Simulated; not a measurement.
# ZrH2: how well frozen cores do

The same cell of ZrH2 is computed with LAPW, all electrons, PAW with frozen cores and datasets made for this crystal, to set the results side by side.

Computed with an electronic-structure code (DFT r²SCAN, scalar-relativistic, unless a step's input says otherwise).

## (1) The structure to begin with

It takes space group I4/mmm (No. 139, tetragonal). Conventional cell: a = 3.527 Å, b = 3.527 Å, c = 4.415 Å, α = 90.00°, β = 90.00°, γ = 90.00°. Around Zr (site symmetry 4/mmm) lie 8 H at 2.08 Å. Around H (site symmetry -4m2) lie 4 Zr at 2.08 Å.

As a file:

```cif
data_structure
_symmetry_space_group_name_H-M 'P 1'
_symmetry_Int_Tables_number 1
_cell_length_a 3.3307
_cell_length_b 3.3307
_cell_length_c 3.3307
_cell_angle_alpha 116.054
_cell_angle_beta 116.054
_cell_angle_gamma 96.982
_cell_volume 27.46
loop_
_atom_site_label
_atom_site_type_symbol
_atom_site_fract_x
_atom_site_fract_y
_atom_site_fract_z
_atom_site_occupancy
Zr1 Zr 0.00000 0.00000 0.00000 1
H1 H 0.75000 0.25000 0.50000 1
H2 H 0.25000 0.75000 0.50000 1
```

The cell is one relaxed in the Materials Project, used as it stands.

Atoms are numbered in the order of the input: Zr1, H2, H3.

## (2) LAPW, all electrons

File input.yaml:

```yaml
crystal:
  lattice:
    - [-1.763679217, 1.763679217, 2.2073881577]
    - [1.763679217, -1.763679217, 2.2073881577]
    - [1.763679217, 1.763679217, -2.2073881577]
  atoms:
    - { symbol: Zr, position: [0.0, 0.0, 0.0] }
    - { symbol: H, position: [0.75, 0.25, 0.5] }
    - { symbol: H, position: [0.25, 0.75, 0.5] }
kpoints:
  mp_grid: { grid: [16, 16, 16] }
  band_path:
    path:
      - [0.0, 0.0, 0.0]
      - [0.0, 0.0, 0.5]
      - [0.25, 0.25, 0.25]
      - [0.0, 0.5, 0.0]
      - [0.0, 0.0, 0.0]
      - [0.5, 0.5, -0.5]
      - [0.4095959207, 0.5904040793, -0.4095959207]
      - [-0.4095959207, 0.4095959207, 0.4095959207]
      - [0.0, 0.0, 0.0]
    npoints: 14
scf:
  occupations: { method: fermi_dirac, width: 0.08 }
hamiltonian:
  xc: r2scan
  pseudopotentials: { kind: all_electron, lapw: { basis_error: 0.001 } }
output:
  forces: true
  stress: true
  eigenvalues: true
  fatbands: true
  populations: true
  dos: { projected: true, de: 0.2, e_range: [-14, 8] }
```

Run with:

```console
> dft run input.yaml --threads 1 --pin off --max-ram 4096MiB --backend cpu --events-out ev --progress --plain --runs-dir out
```

## (3) PAW with frozen cores

Changes to input.yaml since step 2:

```diff
@@ -27,3 +27,3 @@
   xc: r2scan
-  pseudopotentials: { kind: all_electron, lapw: { basis_error: 0.001 } }
+  pseudopotentials: { kind: paw }
 output:
@@ -32,4 +32,9 @@
   eigenvalues: true
-  fatbands: true
+  efg: { contact_densities: true }
   populations: true
+  bader: true
   dos: { projected: true, de: 0.2, e_range: [-14, 8] }
+  write_density: true
+  write_potential: true
+  elf: true
+  volumetric_format: npy
```

## (4) Datasets made for this crystal

Changes to input.yaml since step 3:

```diff
@@ -22,3 +22,3 @@
       - [0.0, 0.0, 0.0]
-    npoints: 14
+    npoints: 8
 scf:
@@ -27,3 +27,3 @@
   xc: r2scan
-  pseudopotentials: { kind: paw }
+  pseudopotentials: { kind: all_electron, datasets: crystal }
 output:
@@ -33,8 +33 @@
   efg: { contact_densities: true }
-  populations: true
-  bader: true
-  dos: { projected: true, de: 0.2, e_range: [-14, 8] }
-  write_density: true
-  write_potential: true
-  elf: true
-  volumetric_format: npy
```

(Steps that only read results are left out.)

What does the calculation give? Wanted: pressure; gap; Bader charges; highest ELF.

**Answer**, as computed:

| quantity | value |
| --- | --- |
| pressure | LAPW -0.01, PAW 0.00, crystal datasets 0.00 GPa |
| gap (LAPW) | none |
| Bader charges (PAW) | Zr1 +1.59, H2 -0.80 e |
| highest ELF (PAW) | 1.00, 0.00 Å from H |

In words: The pressure is within half a GPa of zero, so the volume is close to equilibrium at this level. Bands cross the Fermi level: the crystal is a metal at this level. Within 0.3 eV of the Fermi level the largest projected share is Zr 4d (98 %). The projection holds only the free atom's occupied shells (Zr 5s, Zr 4p, Zr 4d, H 1s in this range). The field gradient at Zr1, the largest by crystal datasets, is -0.59 by PAW and -0.57 by crystal datasets (10²¹ V/m²), within 5 %. No spin–orbit coupling: at heavy atoms the gradients can be off by tens of per cent for that reason. PAW lies less than 0.01 GPa from LAPW in pressure. The price, with the outputs that each input asks for: 60 s for LAPW against 33 s for PAW, about 1.8 to one.

Cost: 3 timed runs behind this (inputs of 3 atoms) took 33 to 60 s of wall time each, on one thread of Arm Neoverse V2. The hosts were shared, and the program was a development build.
